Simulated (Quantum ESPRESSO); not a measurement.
# HfN (Fm-3m) in Quantum ESPRESSO: notebook, part 4 of 4

Quantum ESPRESSO 7.5. The steps go on from the part before.

### Step 6. Phonons, PBE

Contents of pw.in:

```
&CONTROL
  calculation = 'scf'
  prefix = 'pwscf'
  outdir = './tmp'
  pseudo_dir = './pseudo'
  tprnfor = .true.
  tstress = .true.
  disk_io = 'low'
/
&SYSTEM
  ibrav = 0
  nat = 2
  ntyp = 2
  ecutwfc = 45
  ecutrho = 360
  nbnd = 15
  occupations = 'smearing'
  smearing = 'mv'
  degauss = 0.01469973
/
&ELECTRONS
  conv_thr = 4d-10
  electron_maxstep = 120
  mixing_beta = 0.5
/
ATOMIC_SPECIES
Hf   178.4900 hf_pbe_v1.uspp.F.UPF
N     14.0070 n_pbe_v1.2.uspp.F.UPF
CELL_PARAMETERS angstrom
   0.0000000000    2.2560000000    2.2560000000
   2.2560000000    0.0000000000    2.2560000000
   2.2560000000    2.2560000000    0.0000000000
ATOMIC_POSITIONS crystal
Hf     0.0000000000    0.0000000000    0.0000000000
N      0.5000000000    0.5000000000    0.5000000000
K_POINTS automatic
8 8 8 0 0 0
```

Contents of relax.in:

```
&CONTROL
  calculation = 'vc-relax'
  prefix = 'pwscf'
  outdir = './tmp'
  pseudo_dir = './pseudo'
  tprnfor = .true.
  tstress = .true.
  disk_io = 'low'
  nstep = 40
  forc_conv_thr = 0.0001
  etot_conv_thr = 1d-06
/
&SYSTEM
  ibrav = 0
  nat = 2
  ntyp = 2
  ecutwfc = 45
  ecutrho = 360
  nbnd = 15
  occupations = 'smearing'
  smearing = 'mv'
  degauss = 0.01469973
/
&ELECTRONS
  conv_thr = 4d-10
  electron_maxstep = 120
  mixing_beta = 0.5
/
&IONS
  ion_dynamics = 'bfgs'
/
&CELL
  cell_dynamics = 'bfgs'
  press = 0
  press_conv_thr = 0.2
/
ATOMIC_SPECIES
Hf   178.4900 hf_pbe_v1.uspp.F.UPF
N     14.0070 n_pbe_v1.2.uspp.F.UPF
CELL_PARAMETERS angstrom
   0.0000000000    2.2560000000    2.2560000000
   2.2560000000    0.0000000000    2.2560000000
   2.2560000000    2.2560000000    0.0000000000
ATOMIC_POSITIONS crystal
Hf     0.0000000000    0.0000000000    0.0000000000
N      0.5000000000    0.5000000000    0.5000000000
K_POINTS automatic
8 8 8 0 0 0
```

Contents of scf2.in:

```
&CONTROL
  calculation = 'scf'
  prefix = 'pwscf'
  outdir = './tmp'
  pseudo_dir = './pseudo'
  tprnfor = .true.
  tstress = .true.
  disk_io = 'low'
/
&SYSTEM
  ibrav = 0
  nat = 2
  ntyp = 2
  ecutwfc = 45
  ecutrho = 360
  nbnd = 15
  occupations = 'smearing'
  smearing = 'mv'
  degauss = 0.01469973
/
&ELECTRONS
  conv_thr = 1d-13
  electron_maxstep = 120
  mixing_beta = 0.5
  startingpot = 'file'
  startingwfc = 'file'
/
ATOMIC_SPECIES
Hf   178.4900 hf_pbe_v1.uspp.F.UPF
N     14.0070 n_pbe_v1.2.uspp.F.UPF
CELL_PARAMETERS angstrom
   0.0000000000    2.2716211326    2.2716211326
   2.2716211326    0.0000000000    2.2716211326
   2.2716211326    2.2716211326    0.0000000000
ATOMIC_POSITIONS crystal
Hf     0.0000000000    0.0000000000    0.0000000000
N      0.5000000000    0.5000000000    0.5000000000
K_POINTS automatic
8 8 8 0 0 0
```

Contents of ph.in:

```
phonons of HfN
&INPUTPH
  prefix = 'pwscf'
  outdir = './tmp'
  tr2_ph = 1d-18
  fildyn = 'dyn'
  niter_ph = 90
  alpha_mix(1) = 0.4
/
0.0000000000 0.0000000000 0.0000000000
```

Contents of dynmat.in:

```
&INPUT
  fildyn = 'dyn'
  asr = 'crystal'
  filout = 'dynmat.disp'
  fileig = 'dynmat.eig'
/
```

Potentials or basis: GBRV 1.5 PBE.

The run is started by

```console
$ OMP_NUM_THREADS=1 pw.x -in pw.in > pw.out
$ OMP_NUM_THREADS=1 pw.x -in relax.in > relax.out
$ OMP_NUM_THREADS=1 pw.x -in scf2.in > scf2.out
$ OMP_NUM_THREADS=1 ph.x -in ph.in > ph.out
$ OMP_NUM_THREADS=1 dynmat.x -in dynmat.in > dynmat.out
```

pw.out:

```text
This program is part of the open-source Quantum ESPRESSO suite
     for quantum simulation of materials; please cite
[... 9 lines left out ...]
     --------------------
     sticks:   dense  smooth     PW     G-vecs:    dense   smooth      PW
     Sum         913     451    151                17933     6303    1211

     Using Slab Decomposition

     bravais-lattice index     =            0
     lattice parameter (alat)  =       6.0291  a.u.
     unit-cell volume          =     154.9687 (a.u.)^3
     number of atoms/cell      =            2
     number of atomic types    =            2
     number of electrons       =        17.00
     number of Kohn-Sham states=           15
     kinetic-energy cutoff     =      45.0000  Ry
     charge density cutoff     =     360.0000  Ry
     scf convergence threshold =      4.0E-10
     mixing beta               =       0.5000
     number of iterations used =            8  plain     mixing
     Exchange-correlation= SLA  PW   PBE  PBE
                           (   1   4   3   4   0   0   0)

     celldm(1)=   6.029107  celldm(2)=   0.000000  celldm(3)=   0.000000
     celldm(4)=   0.000000  celldm(5)=   0.000000  celldm(6)=   0.000000

[... 8 lines left out ...]
               b(3) = (  0.707107  0.707107 -0.707107 )

     PseudoPot. # 1 for Hf read from file:
     hf_pbe_v1.uspp.F.UPF
     Pseudo is Ultrasoft + core correction, Zval = 12.0
     Generated by new atomic code, or converted to UPF format
[... 163 lines left out ...]
     Davidson diagonalization with overlap
     ethr =  2.82E-11,  avg # of iterations =  1.9

     negative rho (up, down):  1.138E-01 0.000E+00

     End of self-consistent calculation

          k = 0.0000 0.0000 0.0000 (   749 PWs)   bands (ev):

   -43.7135 -12.1168 -12.1168 -12.1168   1.4578  15.9401  15.9401  15.9401
    18.6293  18.6293  18.6293  20.8176  20.9633  20.9633  28.4485
[... 93 lines left out ...]
   -43.6323 -12.7878 -12.6575 -12.3522   3.1181  12.6094  13.4296  13.9944
    18.1183  22.8716  23.4685  25.0577  25.6768  27.9933  30.0303

          k =-0.7071 0.0000 0.0000 (   790 PWs)   bands (ev):

   -43.6306 -12.9246 -12.4310 -12.4310   2.5392  13.5456  15.1424  15.2712
    15.2712  23.1113  24.5524  24.5524  24.6363  27.0383  28.0347

          k = 0.3536 0.1768 0.0000 (   800 PWs)   bands (ev):
[... 26 lines left out ...]
   -43.6365 -12.7868 -12.6240 -12.3312   3.4034  11.8594  13.3801  13.4811
    20.3123  20.6696  23.5665  24.2997  26.6884  29.6040  30.0537

          k =-0.7071 0.1768-0.0000 (   778 PWs)   bands (ev):

   -43.6306 -12.8545 -12.5055 -12.4504   2.8373  13.4784  13.9066  13.9593
    17.3160  22.9869  23.9645  24.5607  25.3855  27.5208  29.2465

          k =-0.7071 0.3536 0.0000 (   772 PWs)   bands (ev):

   -43.6305 -12.6822 -12.6822 -12.4697   3.1693  12.7862  13.4836  13.4836
    20.1048  20.1048  24.5689  24.5770  25.1914  29.5011  31.5047

     the Fermi energy is    18.9835 ev

!    total energy              =    -179.35637938 Ry
     estimated scf accuracy    <          6.9E-12 Ry
     smearing contrib. (-TS)   =      -0.00022714 Ry
     internal energy E=F+TS    =    -179.35615225 Ry

     The total energy is F=E-TS. E is the sum of the following terms:
     one-electron contribution =      -5.01720556 Ry
     hartree contribution      =      13.23277725 Ry
     xc contribution           =     -81.35984855 Ry
     ewald contribution        =    -106.21187538 Ry

     convergence has been achieved in  10 iterations

     negative rho (up, down):  1.138E-01 0.000E+00

     Forces acting on atoms (cartesian axes, Ry/au):

     atom    1 type  1   force =     0.00000000    0.00000000    0.00000000
     atom    2 type  2   force =     0.00000000    0.00000000    0.00000000

     Total force =     0.000000     Total SCF correction =     0.000000

     Computing stress (Cartesian axis) and pressure

     negative rho (up, down):  1.138E-01 0.000E+00
          total   stress  (Ry/bohr**3)                   (kbar)     P=       58.40
   0.00039700   0.00000000   0.00000000           58.40        0.00        0.00
   0.00000000   0.00039700   0.00000000            0.00       58.40        0.00
   0.00000000   0.00000000   0.00039700            0.00        0.00       58.40

=------------------------------------------------------------------------------=
   JOB DONE.
=------------------------------------------------------------------------------=
```

scf2.out:

```text
This program is part of the open-source Quantum ESPRESSO suite
     for quantum simulation of materials; please cite
[... 9 lines left out ...]
     --------------------
     sticks:   dense  smooth     PW     G-vecs:    dense   smooth      PW
     Sum         925     451    151                18197     6423    1243
[... 319 lines left out ...]
   0.00000198   0.00000000   0.00000000            0.29        0.00        0.00
   0.00000000   0.00000198   0.00000000            0.00        0.29        0.00
   0.00000000   0.00000000   0.00000198            0.00        0.00        0.29

=------------------------------------------------------------------------------=
   JOB DONE.
=------------------------------------------------------------------------------=
```

Wall time 72 s (1 thread of Intel Xeon 6975P-C (Granite Rapids), shared host); peak memory 0.18 GiB.

What came out:

```yaml
Free_energy: -2440.2772 eV
Relaxed_volume: 11.72 Å³/atom
Relaxed_cell: a = 3.213 Å, b = 3.213 Å, c = 3.213 Å, α = 60.00°, β = 60.00°, γ = 60.00°
Space_group_after_relaxing_to_0.05_Å: Fm-3m (No. 225)
Pressure_after_relaxing: 0.0 GPa
Band_gap_on_the_k_mesh: none (metal or under the smearing width)
Highest_phonon_frequency_at_Γ: 488 cm⁻¹
```

The path:
```csv
step,energy change (eV),largest force (eV/Å),pressure (GPa),volume (Å³)
1,0.0000,0.0000,5.84,22.96
2,-0.0070,0.0000,-2.36,23.65
3,-0.0086,0.0000,-0.08,23.45
4,-0.0086,0.0000,0.00,23.44
```

Final structure:
```
Hf N
1.0
     0.00000    2.27162    2.27162
     2.27162    0.00000    2.27162
     2.27162    2.27162    0.00000
Hf N
1 1
Cartesian
  0.0000 0.0000 0.0000
  2.2716 2.2716 2.2716
```

Phonon frequencies in cm⁻¹ (negative: imaginary):
| q point | frequencies |
| --- | --- |
| (0.000, 0.000, 0.000) | -2 -2 -2 488 488 488 |

Optical modes at Γ, degenerate ones joined:
```csv
cm⁻¹,components,symmetry,active in
488,3,T1u,IR
```

Caveat: the mesh is thin for the phonons of a metal. The run has no spin-orbit coupling, so splittings on Hf are missing.

### Step 7. The runs side by side

| level | potentials or basis | cell | k mesh | form of the LDA correlation | gap on the mesh (eV) | pressure (GPa) |
| --- | --- | --- | --- | --- | --- | --- |
| LDA | GBRV 1.5 LDA | relaxed to 5 GPa | 10 × 10 × 10 | PZ81 | none | 4.9 |
| LDA | GBRV 1.5 LDA | relaxed to 10 GPa | 10 × 10 × 10 | PZ81 | none | 9.9 |
| LDA | GBRV 1.5 LDA | relaxed to 15 GPa | 10 × 10 × 10 | PZ81 | none | 14.9 |
| LDA | GBRV 1.5 LDA | relaxed | 8 × 8 × 8 | PZ81 | none | -0.1 |
| PBE | GBRV 1.5 PBE | relaxed | 8 × 8 × 8 | - | none | 0.0 |

Alike in all rows: task phonons; no spin polarisation; cutoff (eV) 612; smearing cold 0.2 eV.

Caveats: the cell is more than 3 GPa from zero pressure, which shifts response properties (some runs); the mesh is thin for the phonons of a metal (some runs).

Total energies depend on the potentials used, so only differences within one code and one set of settings carry meaning.
